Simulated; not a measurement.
**BaAu5: all-electron results**

```
Ba Au
1.0
     5.69000    0.00000    0.00000
    -2.84500    4.92768    0.00000
     0.00000    0.00000    4.54200
Ba Au
1 5
Direct
  0.00000 0.00000 0.00000
  0.33333 0.66667 0.00000
  0.66667 0.33333 0.00000
  0.50000 0.00000 0.50000
  0.50000 0.50000 0.50000
  0.00000 0.50000 0.50000
```

Atom numbers follow the list: Ba1, Au2, Au3, Au4, Au5, Au6.

The geometry is COD entry 1510547, unchecked; take it as a test cell.

No spin–orbit coupling, which matters for the heavy atoms here.

All numbers are computed: DFT, PBE, all-electron LAPW, scalar-relativistic; DFT, PBE, PAW with the program's default frozen-core files, scalar-relativistic.

For LAPW: a Γ-centred 6×6×7 k mesh, Fermi–Dirac smearing of 0.05 eV, basis error target 1 meV/atom, no spin polarisation. PAW takes a cutoff of 420 eV at this cell. The runs share mesh, smearing and spin set-up. Values come from LAPW unless marked.

| Property | Result |
| --- | --- |
| Pressure at this cell | 6.98 GPa |
| Band gap | none: with an odd electron count and no spin polarisation the bands can't all be full, a metal in this set-up (spin order or a larger cell could open a gap) |
| Stress xx, yy, zz (compression positive) | 6.80, 6.80, 7.33 GPa |
| Density of states at the Fermi level (0.2 eV bin) | 2.80 states/eV per cell |
| Löwdin charges (with 1.14 e of the cell spilling out of the atomic basis, so their sizes and signs hang on that basis) | Ba1 1.22, Au2 -0.08, Au4 0.03 e |
| Bader charges (from the PAW run) | Ba1 +1.33, Au2 -0.30, Au4 -0.24 e |
| Volume per atom | 21.23 Å³ |

Run times: of two timed runs behind this (inputs of 6 atoms), the shorter took 63 s of wall time and the longer 4.5 min, on 2 threads (processor not recorded). The program was a development build.
